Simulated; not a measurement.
Runs of the program on BaO2. Symmetry: I4/mmm, No. 139, tetragonal system. The conventional cell has a = 3.802 Å, b = 3.802 Å, c = 6.779 Å, α = 90.00°, β = 90.00°, γ = 90.00°. Ba (site symmetry 4/mmm) is surrounded by 10 O at 2.65 to 2.79 Å. O (site symmetry 4mm) has 1 O at 1.48 Å as nearest neighbours.

```tsv
task	level	spin	cell	k mesh	smearing	points for each segment of the path	gap on the mesh (eV)	pressure (GPa)	largest force (eV/Å)
relaxation of cell and atoms	LDA	off	relaxed	10 × 10 × 10	fermi-dirac 0.05 eV	-	1.93	0.0	-
Born charges and dielectric tensor	PBEsol	off	as given	10 × 10 × 10	fixed	-	2.10	-	-
band structure	PBE	SOC, no magnetisation	as given	7 × 7 × 7	fermi-dirac 0.05 eV	14	(c)	2.9	0.08
band structure	LDA	off	as given	10 × 10 × 10	fermi-dirac 0.05 eV	14	(b)	-5.2	(a)
```

Alike in all rows: potentials or basis built-in PAW; cutoff (eV) 420.

Question: Fill in the values left out.

Answer: (a) 0.58; (b) 2.05; (c) 2.34.

Caveats: spin-orbit coupling is left out, which moves the levels of the heavy elements (some runs); the PAW data sets come from PBE, with cores solved anew for the run's functional, which leaves a small shift of forces and pressure (some runs); the plane-wave basis is chosen anew once the cell has moved, so the energies of steps on either side of that aren't comparable (some runs); the k mesh misses the band edges, so the gap on the mesh is wider than the one along the path (some runs).

A k mesh can miss the band edges, and rows without SOC leave out spin-orbit coupling on Ba.

Time and hardware: 4 timed runs behind this (inputs of 3 atoms) needed 6.3 to 66 s of wall time each, on one thread of Intel Xeon at 2.3 GHz. Among them: LDA band structure, 6.3 s; LDA cell relaxation, 26 s; PBE band structure with spin-orbit coupling, 34 s. Each time covers all that its run computed. The hosts were shared, so the times are rough. The program was a development build.
